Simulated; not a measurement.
Wanted: the native input for a run.

* Task: single point
* Functional: r2SCAN
* Dispersion: D3(BJ)
* Potentials or basis: all-electron LAPW, scalar-relativistic
* Cutoff: 128 eV (chosen from the basis error)
* Basis error allowed: 0.001 eV/atom
* k mesh: 7 × 7 × 7
* Occupations: fermi-dirac, width 0.1 eV
* Spin: collinear spin, random start
* Starting moments: [-0.18, 0.0] μB

Crystal: KBr.

```
Br K
1.0
     0.00000    3.30000    3.30000
     3.30000    0.00000    3.30000
     3.30000    3.30000    0.00000
Br K
1 1
Direct
  0.50000 0.50000 0.50000
  0.00000 0.00000 0.00000
```

One way to write it, as run:

input.yaml

```yaml
crystal:
  lattice:
    - [0.0, 3.3, 3.3]
    - [3.3, 0.0, 3.3]
    - [3.3, 3.3, 0.0]
  atoms:
    - { symbol: Br, position_ang: [3.3, 3.3, 3.3], spin: -0.18 }
    - { symbol: K, position_ang: [0.0, 0.0, 0.0] }
kpoints:
  mp_grid: { grid: [7, 7, 7] }
scf:
  occupations: { method: fermi_dirac, width: 0.1 }
hamiltonian:
  xc: r2scan
  dispersion: d3bj
  pseudopotentials: { kind: all_electron, lapw: { basis_error: 0.001 } }
magnetization:
  spin_polarized: true
output:
  forces: true
  stress: true
  eigenvalues: true
```

Potentials or basis: all-electron LAPW, scalar-relativistic.

Run with:

```console
$ dft run input.yaml --threads 1 --pin off --max-ram 2560MiB --backend cpu --events-out ev --progress --plain --runs-dir out
```

Results of the run:

The pressure is -0.4 GPa. The band gap on the k mesh is 5.08 eV, direct. The net moment is 0.00 μB per cell and the absolute moment is 0.00 μB per cell.

Caveat: an odd mesh through Γ misses points on the zone boundary, where band edges often lie; the dispersion damping was fitted for another functional or another form of the correction; the starting moments weren't kept.

Run time: 24 s on 1 thread of Intel(R) Xeon(R) Platinum 8259CL CPU @ 2.50GHz (Skylake/Cascade Lake), on a shared host, peak memory 0.48 GiB.
